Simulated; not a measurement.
The cell of AlCl3 is invented: random cell by space group and Wyckoff sites (P-62m, No. 189). Lengths were set from tabulated atomic sizes, so they are only a guess.

```cif
data_structure
_symmetry_space_group_name_H-M 'P-62m'
_symmetry_Int_Tables_number 189
_cell_length_a 4.9812
_cell_length_b 4.9812
_cell_length_c 4.6370
_cell_angle_alpha 90.000
_cell_angle_beta 90.000
_cell_angle_gamma 120.000
_cell_volume 99.64
loop_
_atom_site_label
_atom_site_type_symbol
_atom_site_symmetry_multiplicity
_atom_site_Wyckoff_symbol
_atom_site_fract_x
_atom_site_fract_y
_atom_site_fract_z
_atom_site_occupancy
Al1 Al 1 b 0.00000 0.00000 0.50000 1
Cl1 Cl 3 f 0.33613 0.00000 0.00000 1
```

The calculation used DFT PBE, scalar-relativistic, plane waves, PAW. Cutoff 420 eV, Gaussian smearing, Γ-centred meshes. Cell and atoms relax first on a coarse mesh and then on a converged one. In between, the cell is made exact in the group found at 0.06 Å. The steps can't lower the symmetry of their start. No spin polarisation.

A guess keeps its type if space group and coordination stay and the shape of the cell changes little (axis ratios within about 15 %, angles within 6°); the volume may change.

Question: Will the relaxed cell still be of the starting type?

Answer: It doesn't keep its type. The symmetry stays P-62m (No. 189). The volume per atom grows by 30.7 %, from 24.9 to 32.6 Å³. The shortest distance goes from 2.86 Å (Al–Cl) to 2.38 Å (Al–Cl). The ratio c/a of the conventional cell changes by a factor of 0.49. Counting neighbours within 15 % of an atom's shortest distance, the start has Al 6, Cl 8 and the end Al 6, Cl 2. In detail, at the end around Al lie 6 Cl at 2.38 Å; Cl has 2 Al at 2.38 Å.

```cif
data_structure
_symmetry_space_group_name_H-M 'P 1'
_symmetry_Int_Tables_number 1
_cell_length_a 6.9156
_cell_length_b 6.9156
_cell_length_c 3.1442
_cell_angle_alpha 90.000
_cell_angle_beta 90.000
_cell_angle_gamma 120.000
_cell_volume 130.23
loop_
_atom_site_label
_atom_site_type_symbol
_atom_site_fract_x
_atom_site_fract_y
_atom_site_fract_z
_atom_site_occupancy
Al1 Al 0.00000 0.00000 0.50000 1
Cl1 Cl 0.25765 0.00000 0.00000 1
Cl2 Cl 0.00000 0.25765 0.00000 1
Cl3 Cl 0.74235 0.74235 0.00000 1
```

The last run used a 6×6×8 mesh (in the run's order of axes) for its 4-atom cell and Gaussian smearing of 0.02 eV. Weakly bound directions are ill-defined at this level, which has no dispersion term. Symmetry constrained the relaxation, so the result can be a saddle point. Another cell of AlCl3 relaxed alike, in C2/m (a cell as deposited in COD), lies 189 meV/atom lower, so this cell isn't the stable form at this level.

Wall time of the runs, where recorded: PBE single point (4 atoms), 5.2 s; PBE cell relaxation (4 runs, 4 to 8 atoms), 8.8 to 98 s each. They ran on one thread of Intel Xeon at 2.5 GHz (Skylake/Cascade Lake). Launch command: `dft run input.yaml --threads 1 --pin off --max-ram 2560MiB --backend cpu --events-out ev --progress --plain --runs-dir out`. The times give a sense of scale, and aren't a controlled comparison. The hosts were shared, and the program was a development build.
